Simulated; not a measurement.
# NbRu3: band structure with PBEsol

The system is NbRu3.

```
CELL_PARAMETERS angstrom
3.88511 0.00000 0.00000
0.00000 3.88511 0.00000
0.00000 0.00000 3.88511
ATOMIC_POSITIONS crystal
Ru 0.50000 0.00000 0.50000
Ru 0.50000 0.50000 0.00000
Ru 0.00000 0.50000 0.50000
Nb 0.00000 0.00000 0.00000
```

The cell comes from a database or a generator and needn't be the stable form of this composition.

```
Program             : unnamed code
Task                : band structure
Functional          : PBEsol
Potentials or basis : all-electron PAW datasets made for the crystal
Cutoff              : 260 eV (chosen from the basis error)
k mesh              : 7 × 7 × 7
Occupations         : fermi-dirac, width 0.05 eV
Spin                : no spin polarisation
```

* Pressure: -7.3 GPa
* Band gap along the path: none (metal or under the smearing width)

Levels at the corners of the path, in eV from the Fermi level:
| point | band 27 | band 28 | band 29 | band 30 | band 31 | band 32 | band 33 | band 34 |
| --- | --- | --- | --- | --- | --- | --- | --- | --- |
| Γ | 0.43 | 0.43 | 1.74 | 2.24 | 2.24 | 2.24 | 3.58 | 3.58 |
| X | -1.10 | -0.82 | -0.44 | -0.44 | -0.35 | 0.83 | 1.07 | 1.07 |
| M | -2.59 | -1.80 | -0.99 | -0.96 | -0.96 | -0.12 | -0.04 | 1.56 |
| Γ | 0.43 | 0.43 | 1.74 | 2.24 | 2.24 | 2.24 | 3.58 | 3.58 |
| R | -1.47 | -1.47 | 0.91 | 1.54 | 1.54 | 1.54 | 1.78 | 1.78 |
| X | -1.10 | -0.82 | -0.44 | -0.44 | -0.35 | 0.83 | 1.07 | 1.07 |

Run time: 13 s on 2 threads of Arm Neoverse V2, on a shared host, peak memory 0.69 GiB.
